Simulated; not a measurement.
# Calculated with an electronic-structure code: LuNi2, single run

Input:

```yaml
crystal:
  lattice:
    - [0.0, 3.588686, 3.588686]
    - [3.588686, 0.0, 3.588686]
    - [3.588686, 3.588686, 0.0]
  atoms:
    - { symbol: Lu, position: [0.0, 0.0, 0.0] }
    - { symbol: Lu, position: [0.25, 0.25, 0.25] }
    - { symbol: Ni, position: [0.625, 0.625, 0.625] }
    - { symbol: Ni, position: [0.125, 0.625, 0.625] }
    - { symbol: Ni, position: [0.625, 0.625, 0.125] }
    - { symbol: Ni, position: [0.625, 0.125, 0.625] }
  symmetry: { tolerance: 0.0003 }
kpoints:
  mp_grid: { grid: [4, 4, 4], shift: [0.5, 0.5, 0.5] }
magnetization:
  spin_polarized: false
scf:
  occupations: { method: gaussian, width: 0.001 }
hamiltonian:
  pseudopotentials: { kind: paw }
  xc: pbe
basis:
  ecutwfc: "300 eV"
output:
  forces: true
  stress: true
  eigenvalues: true
```

Launch command:

```bash
dft run input.yaml --threads 1 --pin off --max-ram 2560MiB --backend cpu --events-out ev --progress --plain --runs-dir out
```

Origin of the cell: a database entry, scaled a little.

Output (shortened):

```
SCF iter   1: F=—  HF=-52825.451333 eV  Δρ=6.59e-3  dr2=8.31e-3  defer=27
SCF iter   2: F=—  HF=-52825.418313 eV  Δρ=8.11e-3  dr2=4.53e-2  defer=64
SCF iter   3: F=—  HF=-52825.407587 eV  Δρ=5.17e-3  dr2=2.07e-2  defer=64
SCF iter   4: F=—  HF=-52825.405650 eV  Δρ=2.47e-3  dr2=3.75e-3  defer=34
SCF iter   5: F=—  HF=-52825.400388 eV  Δρ=3.35e-4  dr2=4.47e-5  defer=34
SCF iter   6: F=—  HF=-52825.400474 eV  Δρ=7.64e-5  dr2=7.43e-6  defer=34
SCF iter   7: F=—  HF=-52825.400473 eV  Δρ=1.49e-5  dr2=3.08e-7  defer=34
SCF iter   8: F=-52825.400473 eV  HF=-52825.400473 eV  Δρ=3.17e-6  dr2=5.68e-9
SCF 1 converged in 8 iterations: F = -52825.400473 eV  dr2 = 5.68e-9
SCF converged after 8 iterations
Free energy (F): -52825.400473 eV
Harris-Foulkes:  -52825.400473 eV  (|F-HF|=7.86e-10)
Internal energy: -52825.400473 eV  (E = F + TS)
E sigma→0 (E₀):  -52825.400473 eV
Fermi energy:    17.232983 eV
[… 17 lines left out …]
  atom   2  Lu    -0.013758    -0.013758    -0.013758
  atom   3  Ni     0.000000    -0.000000     0.000000
  atom   4  Ni     0.000000     0.000000     0.000000
  atom   5  Ni     0.000000     0.000000    -0.000000
  atom   6  Ni     0.000000    -0.000000    -0.000000
  max |Σ_I F_I| component: 1.04e-17 eV/Å
--- Stress (GPa, compression-positive) ---
       -3.960022       0.283604       0.283604
        0.283604      -3.960022       0.283604
        0.283604       0.283604      -3.960022
  P = ⅓ Tr σ = -3.9600 GPa (-39.600 kbar)
```

Caveats: no spin polarisation, so a magnetic state may lie lower; no spin-orbit coupling, though heavy elements are present; settings drawn outside the advised range, so the result may not be the system's; the cutoff lies below the datasets' advice; the k mesh is coarse if the cell is a metal; the k mesh keeps only part of the crystal's symmetry.

The run took 4.6 s of wall time on 1 CPU thread(s) of a shared host, from the program's own first density.
